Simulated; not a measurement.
Density of states of GeSb4Te7 (P-3m1, a = 4.255 Å, b = 4.255 Å, c = 23.368 Å, α = 90.00°, β = 90.00°, γ = 120.00°), in states per eV and primitive cell, averaged over bins of 0.4 eV. Method: DFT PBEsol, scalar-relativistic, plane waves, PAW.

Cutoff 420 eV; k points 12×12×2 on the computed 12-atom cell (Γ-centred); Gaussian smearing, width 0.10 eV; no spin polarisation.

The cell is relaxed at this level. The states (both spins) are summed by tetrahedra on a 18×18×3 mesh at the self-consistent density. Energies are bin centres; the table starts no lower than −8 eV and ends at 6 eV, or lower where the solved bands end.

The gap is zero at this level, with almost no states at the Fermi level.

```csv
E − E_F (eV),total,Te 5p,Sb 5p,Ge 4p,Te 5s,Ge 4s
-7.85,1.48,0.25,0.03,0.01,0.38,0.47
-7.45,1.05,0.17,0.02,0.01,0.32,0.26
-7.05,0.48,0.08,0.01,0.00,0.13,0.18
-6.65,0.37,0.06,0.01,0.00,0.11,0.13
-6.25,0.19,0.03,0.00,0.00,0.06,0.06
-5.85,1.98,1.10,0.69,0.14,0.03,0.00
-5.45,3.73,2.08,1.31,0.25,0.06,0.00
-5.05,5.64,3.20,1.98,0.24,0.10,0.03
-4.65,6.83,3.99,2.29,0.29,0.13,0.03
-4.25,8.98,5.32,2.88,0.37,0.21,0.04
-3.85,9.58,5.67,3.02,0.43,0.22,0.05
-3.45,10.14,6.03,3.04,0.48,0.28,0.07
-3.05,9.55,5.60,2.79,0.53,0.29,0.06
-2.65,8.34,5.11,2.08,0.58,0.25,0.04
-2.25,8.76,5.82,1.74,0.56,0.24,0.05
-1.85,7.90,5.86,1.04,0.37,0.19,0.06
-1.45,8.51,6.75,0.74,0.22,0.15,0.08
-1.05,7.75,5.92,0.61,0.13,0.11,0.21
-0.65,6.78,5.04,0.48,0.09,0.09,0.27
-0.25,0.54,0.37,0.06,0.01,0.02,0.01
0.15,0.73,0.16,0.39,0.10,0.05,0.00
0.55,8.81,2.44,4.40,0.98,0.52,0.01
0.95,10.07,3.52,4.44,0.99,0.43,0.02
1.35,7.68,3.05,3.17,0.60,0.26,0.03
1.75,8.51,3.46,3.62,0.39,0.21,0.05
2.15,6.05,2.50,2.62,0.21,0.13,0.04
2.55,8.76,3.19,3.18,0.61,0.14,0.04
2.95,8.69,2.83,2.54,0.69,0.10,0.04
3.35,7.78,2.24,1.79,0.75,0.07,0.02
3.75,7.38,1.92,1.39,0.83,0.05,0.01
4.15,8.58,1.90,1.30,0.87,0.05,0.01
4.55,7.94,1.12,0.60,0.72,0.04,0.00
4.95,5.95,0.71,0.32,0.52,0.03,0.00
5.35,6.90,0.64,0.29,0.45,0.02,0.00
5.75,5.68,0.29,0.14,0.19,0.01,0.00
```

The columns after the total are the main Löwdin projections on the occupied valence shells of the potentials; 1 other is left out. The rest of the total lies in those, in shells that are empty in the free atom, which aren't projected, and between the atoms.

Spin-orbit coupling is left out, which matters for the bands of heavy elements.

Whether GeSb4Te7 exists in this form wasn't checked.

Cost: 1 run of about 4.9 core-minutes, on Intel Xeon 6975P-C (Granite Rapids) (shared hosts).